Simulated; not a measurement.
**MnPt (P4/mmm): the held moment from field and pressure**

```
Mn Pt
1.0
     2.83000    0.00000    0.00000
     0.00000    2.83000    0.00000
     0.00000    0.00000    3.66000
Mn Pt
1 1
Direct
  0.00000 0.00000 0.00000
  0.50000 0.50000 0.50000
```

The source of the geometry is a structure as deposited in COD; atoms and cell stay fixed.

Settings: PBE, 12×12×9 k mesh, Fermi–Dirac smearing of 0.05 eV. PAW means the program on its default frozen-core files. Site moments are integrated in spheres about the atoms. Start moments (μB): Mn1 4.

The free run ends with 4.23 μB per cell. Further runs hold the cell's moment M by two Fermi levels; B is half their difference over μB, positive where the field raises M. Some of them:

```json
{"M (μB/cell)": "2.96", "B (T)": "-4979", "ΔF over the free run (meV/cell)": "253.6", "pressure (GPa)": "-7.1"}
{"M (μB/cell)": "5.08", "B (T)": "17366", "ΔF over the free run (meV/cell)": "417.1", "pressure (GPa)": "14.1"}
{"M (μB/cell)": "5.72", "B (T)": "29017", "ΔF over the free run (meV/cell)": "1275.0", "pressure (GPa)": "22.9"}
```

Task: Another run of the series gave B (T) = -3917, ΔF over the free run (meV/cell) = 467.9, pressure (GPa) = -13.3. Which moment was held?
A. 3.60
B. 1.06
C. 2.12
D. 4.66

Result: C. M (μB/cell) = 2.12.

Task: Another run of the series gave B (T) = -4024, ΔF over the free run (meV/cell) = 711.2, pressure (GPa) = -16.9. Which moment was held?
A. 2.12
B. 3.60
C. 1.06
D. 4.66

Result: C. M (μB/cell) = 1.06.

The whole series:

```json
{"M (μB/cell)": "1.06", "B (T)": "-4024", "ΔF over the free run (meV/cell)": "711.2", "pressure (GPa)": "-16.9"}
{"M (μB/cell)": "2.12", "B (T)": "-3917", "ΔF over the free run (meV/cell)": "467.9", "pressure (GPa)": "-13.3"}
{"M (μB/cell)": "2.96", "B (T)": "-4979", "ΔF over the free run (meV/cell)": "253.6", "pressure (GPa)": "-7.1"}
{"M (μB/cell)": "3.60", "B (T)": "-3980", "ΔF over the free run (meV/cell)": "81.5", "pressure (GPa)": "-1.3"}
{"M (μB/cell)": "4.66", "B (T)": "8430", "ΔF over the free run (meV/cell)": "97.1", "pressure (GPa)": "9.2"}
{"M (μB/cell)": "5.08", "B (T)": "17366", "ΔF over the free run (meV/cell)": "417.1", "pressure (GPa)": "14.1"}
{"M (μB/cell)": "5.72", "B (T)": "29017", "ΔF over the free run (meV/cell)": "1275.0", "pressure (GPa)": "22.9"}
```

The runs typed with the search for lower states off end where their start leads. Spin–orbit coupling is left out although heavy atoms are present. The magnetic state is the one that this cell and start allow. It needn't be the compound's measured order, which may need a larger cell or be absent.

Time and hardware: 8 timed runs behind this (inputs of 2 atoms) took 11 to 20 s of wall time each (median 16 s), on one thread of Arm Neoverse V1. Launch command: `dft run input.yaml --threads 1 --pin off --max-ram 3072MiB --backend cpu --events-out ev --progress --plain --runs-dir out`. The hosts were shared, and the program was a development build.
